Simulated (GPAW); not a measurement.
Runs of GPAW 26.7.0 on KBr. It takes space group Fm-3m (No. 225, cubic). Conventional cell: a = 6.600 Å, b = 6.600 Å, c = 6.600 Å, α = 90.00°, β = 90.00°, γ = 90.00°. Around Br (site symmetry m-3m) lie 6 K at 3.30 Å. Around K (site symmetry m-3m) lie 6 Br at 3.30 Å. 

```tsv
task	level	potentials or basis	cell	cutoff (eV)	convergence	optimizer	fmax	max steps	k mesh for the DOS	grid spacing	gap on the mesh (eV)	pressure (GPa)
relaxation of cell and atoms	OLYP+D3	PAW data sets generated in the run's folder for this functional, pw	relaxed	600	density=1e-05 forces=0.0001	LBFGS	0.02 eV/Å	100	-	-	(b)	0.0
single point	WC	PAW data sets generated in the run's folder for this functional, pw	as given	600	-	-	-	-	-	-	4.35	-0.2
single point	TB-mBJ	GPAW PAW data sets for LDA (gpaw-data 1.2.1), pw	as given	600	-	-	-	-	-	-	(a)	-
density of states	SOGGA	PAW data sets generated in the run's folder for this functional, fd	as given	-	-	-	-	-	10 × 10 × 10	0.16 Å	4.25	-
```

Alike in all rows: no spin polarisation; k mesh 7 × 7 × 7; smearing fermi-dirac 0.05 eV.

Problem. Fill in the values left out.

Solution. (a) 6.99; (b) 4.95.

Caveats: an odd mesh through Γ misses points on the zone boundary, where band edges often lie (some runs); the real-space grid changes only in steps as the cell moves (some runs); a model potential gives levels but no total energy (some runs); the PAW data sets were made with another functional, which shifts forces and pressure a little (some runs); the real-space grid adds noise to forces (some runs).

A k mesh can miss the band edges, and the runs leave out spin-orbit coupling on Br.

Runs at the PBE level aren't shown here.

Timing: 4 timed runs behind this (inputs of 2 atoms) took 14 s to 2.6 min of wall time each, on one thread of Arm Neoverse V2. Of these: WC single point, 14 s; OLYP+D3 cell relaxation, 49 s; TB-mBJ single point, 71 s. The times give a sense of scale, and aren't a controlled comparison. The hosts were shared with other jobs, which can slow a run.
